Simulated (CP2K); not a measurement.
The system is AlPt3.

```
Pt Al
1.0
     3.88993    0.00000    0.00000
     0.00000    3.88993    0.00000
     0.00000    0.00000    3.88993
Pt Al
3 1
Direct
  0.50000 0.00000 0.50000
  0.50000 0.50000 0.00000
  0.00000 0.50000 0.50000
  0.00000 0.00000 0.00000
```

The cell comes from a database or a generator and needn't be the stable form of this composition.

Base run:

```yaml
Program: CP2K 2026.2
Functional: PBEsol
Potentials_or_basis: POTENTIAL_UZH Pt GTH-PBE-q18, Al GTH-PBE-q3; TZVP-MOLOPT-PBE-GTH basis
Density_cutoff: 9184 eV
k_mesh: 7 × 7 × 7
Occupations: fermi-dirac, width 0.05 eV
Spin: no spin polarisation
```

Its results: band gap on the k mesh none (metal or under the smearing width); pressure -2.4 GPa.

**Question.** The run is repeated on the same cell with these changes: functional from PBEsol to PBE. What comes out?

**Answer.** Band gap on the k mesh none (metal or under the smearing width); pressure 5.0 GPa.

PBE binds less tightly than PBEsol, so the same cell stands under more pressure.

Caveats: the basis of atomic orbitals isn't converged, which shifts pressures, moduli and gaps; the potentials were made for another functional, which shifts forces and pressure (some runs).

Timing: two timed runs behind this (inputs of 4 atoms) took 67 s of wall time each, on one thread of Arm Neoverse V2. Launch command: `OMP_NUM_THREADS=1 cp2k.psmp -i alpt3_charges.inp -o alpt3_charges.out`. The hosts were shared, so the times are rough.
